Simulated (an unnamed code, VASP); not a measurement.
# Sn3Se: VASP beside the unnamed code

Contents of INCAR:

```
ALGO = Fast ; EDIFF = 1E-7
ENCUT = 520 ; GGA = PE
ISIF = 2 ; ISMEAR = 0
LASPH = True ; LCHARG = False
LREAL = False ; LWAVE = False
NBANDS = 32 ; NELM = 100
PREC = Accurate ; SIGMA = 0.1
```

The input KPOINTS:

```
k-points
0
Gamma
  8 8 8
```

The input POSCAR:

```
Sn3Se
1.0
    0.0000000000      3.7331380000      3.7331380000
    3.7331380000      0.0000000000      3.7331380000
    3.7331380000      3.7331380000      0.0000000000
Sn Se
3 1
Direct
    0.1997741578      0.3002258422      0.3002258422
    0.7500000000      0.7500000000      0.7500000000
    0.5000000000      0.5000000000      0.5000000000
    0.0000000000      0.0000000000      0.0000000000
```

Input for the unnamed code:

```yaml
crystal:
  lattice:
    - [0.0, 3.733138, 3.733138]
    - [3.733138, 0.0, 3.733138]
    - [3.733138, 3.733138, 0.0]
  atoms:
    - { symbol: Sn, position: [0.1997741578, 0.3002258422, 0.3002258422] }
    - { symbol: Sn, position: [0.75, 0.75, 0.75] }
    - { symbol: Sn, position: [0.5, 0.5, 0.5] }
    - { symbol: Se, position: [0.0, 0.0, 0.0] }
basis:
  ecutwfc: 420
kpoints:
  mp_grid: { grid: [8, 8, 8] }
hamiltonian:
  xc: pbe
scf:
  occupations: { method: gaussian, width: 0.1 }
output:
  forces: true
  stress: true
  eigenvalues: true
```

Change from the starting cell: one atom moved.

Alike in both runs: task single point; functional PBE; k mesh 8 × 8 × 8; occupations gaussian, width 0.1 eV; no spin polarisation.

```csv
,VASP,unnamed code
version,VASP 6.6.1,unnamed code
potentials or method,"VASP PAW PBE potentials, release 64 (Sn_d, Se)","scalar-relativistic, plane waves, PAW"
plane-wave cutoff (eV),520,420
valence electrons in the cell,48,58
```

|  | VASP | unnamed code | unnamed code less VASP |
| --- | --- | --- | --- |
| gap on the k mesh at the Fermi level (eV) | none | none | - |
| pressure (GPa) | 1.0 | 1.0 | +0.03 |
| largest component of the traceless stress (GPa) | 1.30 | 1.30 | +0.003 |
| rms of the force components (eV/Å) | 0.200 | 0.200 | -0.0004 |

Atom by atom the forces differ by 0.001 eV/Å (rms over components). A gap of «none» marks a metal or a gap that the smearing closes. The functional is the same, so the differences come from potentials, cutoffs and numerics. The two sets of potentials don't hold the same shells in valence.

How long it took:

- unnamed code: 47 s of wall time on 1 thread (processor not recorded), started by `dft run input.yaml --threads 1 --pin off --max-ram 1331MiB --backend cpu --events-out ev --progress --plain --runs-dir out`.

Each run was timed once on a host shared with other jobs, which can slow it. A time includes anything else that the run computed. The unnamed code was a development build.
